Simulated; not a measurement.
A plane-wave DFT run (scalar-relativistic PAW potentials unless the input names others): input and command.

```yaml
crystal:
  lattice:
    - [2.9292886163, 2.9292886163, 0.0]
    - [-2.9292886163, 2.9292886163, 0.0]
    - [0.0, 0.0, 5.498049403]
  atoms:
    - { symbol: Zn, position: [0.0, 0.0, 0.0] }
    - { symbol: Zn, position: [0.5, 0.5, 0.5] }
    - { symbol: Se, position: [0.5, 0.0, 0.25] }
    - { symbol: Se, position: [0.0, 0.5, 0.75] }
basis:
  ecutwfc: 420
kpoints:
  mp_grid: { grid: [8, 8, 6] }
hamiltonian:
  xc: pbesol
scf:
  occupations: { method: gaussian, width: 0.02 }
  max_iter: 75
output:
  forces: true
  eigenvalues: true
  stress: true
relax:
  adjacent_minimum: "off"
  f_tol: 0.008
  max_steps: 40
  cell: { stress_tol: 0.015, fix: [a, b, gamma] }
magnetization:
  spin_polarized: [1, 2]
```

```bash
dft run input.yaml --threads 1 --pin off --max-ram 2560MiB --backend cpu --events-out ev --progress --plain --runs-dir out
```

Problem. Will this input run?

Solution. The program refuses it, because of a value of the wrong type (magnetization.spin_polarized: not typed → [1, 2]). Without that key it is accepted.

Abridged log:
```
Error: YAML parse error: error: line 30 column 19: expected string scalar
  --> <input>:30:19
   |
28 |   cell: { stress_tol: 0.015, fix: [a, b, gamma] }
29 | magnetization:
30 |   spin_polarized: [1, 2]
   |                   ^ expected string scalar
```